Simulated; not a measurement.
How LiPd (P-6m2) stiffens under pressure

```
CELL_PARAMETERS angstrom
2.74122 0.00000 0.00000
-1.37061 2.37397 0.00000
0.00000 0.00000 4.14872
ATOMIC_POSITIONS crystal
Li 0.00000 0.00000 0.00000
Pd 0.33333 0.66667 0.50000
```

This is the zero-pressure cell. At each pressure cell and atoms are relaxed in this structure, and the constants are slopes of the stress at strains of ±0.005 with relaxed ions (the coefficients that govern stability under load). Level: PBEsol, PAW on the program's default frozen-core files (fitted under PBE), scalar-relativistic; k mesh 20×20×12, strains of ±0.005, Fermi-Dirac smearing of 0.100 eV, cutoff 420 eV. P is the pressure of the relaxed cell, less that of this one.

| P (GPa) | V/V₀ | C11 (GPa) | C12 (GPa) | C13 (GPa) | C33 (GPa) | C44 (GPa) |
| --- | --- | --- | --- | --- | --- | --- |
| 0.00 | 1.0000 | 188.5 | 91.9 | 39.0 | 136.3 | 23.0 |
| 0.98 | 0.9893 | 196.3 | 96.9 | 42.2 | 140.9 | 23.8 |
| 1.98 | 0.9790 | 204.0 | 101.8 | 45.3 | 145.4 | 24.6 |
| 3.98 | ? | ? | ? | ? | ? | ? |
| 7.00 | 0.9342 | 240.3 | 126.0 | 61.5 | 166.8 | 28.9 |
| 10.01 | 0.9118 | 260.8 | 140.1 | 70.9 | 178.9 | 31.4 |
| 15.01 | 0.8796 | 293.5 | 163.3 | 86.2 | 198.6 | 35.4 |

Q: Does the bulk modulus from the constants agree with the pressure-volume curve?

A: A third-order Birch-Murnaghan fit to the volumes shown (F against f, f = [(V₀/V)^(2/3) − 1]/2) gives B₀ = 89.3 GPa and B′ = 4.2. Its −V dP/dV stands beside the Reuss value 1/ΣS_ij (i, j ≤ 3):

```
P (GPa)  from P(V)  from the constants
   0.00       89.3                88.6
   0.98       93.4                92.9
   1.98       97.5                97.2
   7.00      117.8               117.9
  10.01      129.6               129.8
  15.01      148.8               149.0
```

Q: What are the pressure derivatives at zero pressure?

A: Slopes at V₀ of quadratic fits in −ln(V/V₀) through the first four rows shown, divided by B₀: dC11/dP = 8.1, dC12/dP = 5.1, dC13/dP = 3.1, dC33/dP = 4.7, dC44/dP = 0.8. The mean slopes up to 2.0 GPa are 7.9, 5.0, 3.2, 4.6, 0.8; curvature and scatter of the constants part the two.

Q: Fill the row at 3.98 GPa.

A: Cubic fits in −ln(V/V₀) through all rows shown give C11 = 218.9, C12 = 111.6, C13 = 51.8, C33 = 154.2, C44 = 26.3 GPa. Computed: V/V₀ = 0.9599, C11 (GPa) = 218.9, C12 (GPa) = 111.6, C13 (GPa) = 51.8, C33 (GPa) = 154.2, C44 (GPa) = 26.3.

Q: Does a shear stiffness soften?

A: C44 goes from 23.0 to 35.4 GPa; (C11 − C12)/2 goes from 48.3 to 65.1 GPa. Neither ends more than 3 % under its start, and the lattice stays mechanically stable over this range.

Limits of these numbers: no other phase was computed; many crystals of this kind change structure within this range, and rows or crossings beyond such a change describe a metastable lattice; frozen-core PAW files fitted under PBE, their cores solved anew for the functional of the run; responses of metals move with mesh and smearing; the softest shear constant rests on one k mesh, and a soft shear can herald a distortion on cooling; elastic stability says nothing of phonons or of other phases; phonons weren't checked at these pressures.

Wall time of the runs with 2 atoms in the input: PBEsol relaxation (7 runs), 20 to 24 s each; PBEsol elastic-constant run (7 runs), 4.4 to 5.1 min each. They ran on one thread of Intel Xeon 6975P-C (Granite Rapids). Launch command: `dft run input.yaml --threads 1 --pin off --max-ram 3072MiB --backend cpu --events-out ev --progress --plain --runs-dir out`. This isn't a like-for-like benchmark. The hosts were shared, so the times are rough. The program was a development build.
